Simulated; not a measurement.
# SnS2: the cost of one run

Program: an electronic-structure code. These are calculated values, not measurements.

## Step 1: The system as given

The structure is hexagonal, space group P6_3mc (No. 186). The conventional cell has a = 3.676 Å, b = 3.676 Å, c = 12.339 Å, α = 90.00°, β = 90.00°, γ = 120.00°. Sn (site symmetry 3m) is surrounded by 6 S at 2.58 Å. Around S (site symmetry 3m) lie 3 Sn at 2.58 Å.

As a file:

```
Sn S
1.0
     3.67585    0.00000    0.00000
    -1.83792    3.18338    0.00000
     0.00000    0.00000   12.33895
Sn S
2 4
Direct
  0.33333 0.66667 0.62501
  0.66667 0.33333 0.12501
  0.66667 0.33333 0.74340
  0.33333 0.66667 0.24340
  0.00000 0.00000 0.00659
  0.00000 0.00000 0.50659
```

The structure comes from the Materials Project (structure only).

## Step 2: Functional and cell changed: PBEsol

What differs from the listed cell: strain xx, yy, zz, yz, xz, xy = -1.8, -1.8, -1.8, +0.0, +0.0, +0.0 %.

input.yaml

```yaml
crystal:
  lattice:
    - [3.6084686072, 0.0, 0.0]
    - [-1.8042343036, 3.1250254826, 0.0]
    - [0.0, 0.0, 12.1127756918]
  atoms:
    - { symbol: Sn, position: [0.3333333333, 0.6666666667, 0.62501007] }
    - { symbol: Sn, position: [0.6666666667, 0.3333333333, 0.12501007] }
    - { symbol: S, position: [0.6666666667, 0.3333333333, 0.74340412] }
    - { symbol: S, position: [0.3333333333, 0.6666666667, 0.24340412] }
    - { symbol: S, position: [0.0, 0.0, 0.00658781] }
    - { symbol: S, position: [0.0, 0.0, 0.50658781] }
basis:
  ecutwfc: 420
kpoints:
  mp_grid: { grid: [9, 9, 4] }
hamiltonian:
  xc: pbesol
scf:
  occupations: { method: gaussian, width: 0.02 }
output:
  forces: true
  stress: true
  eigenvalues: true
  populations: true
```

What time and memory should one allow on 1 thread of an Arm CPU, shared host?

About 30 s, with a peak of 0.46 GiB.
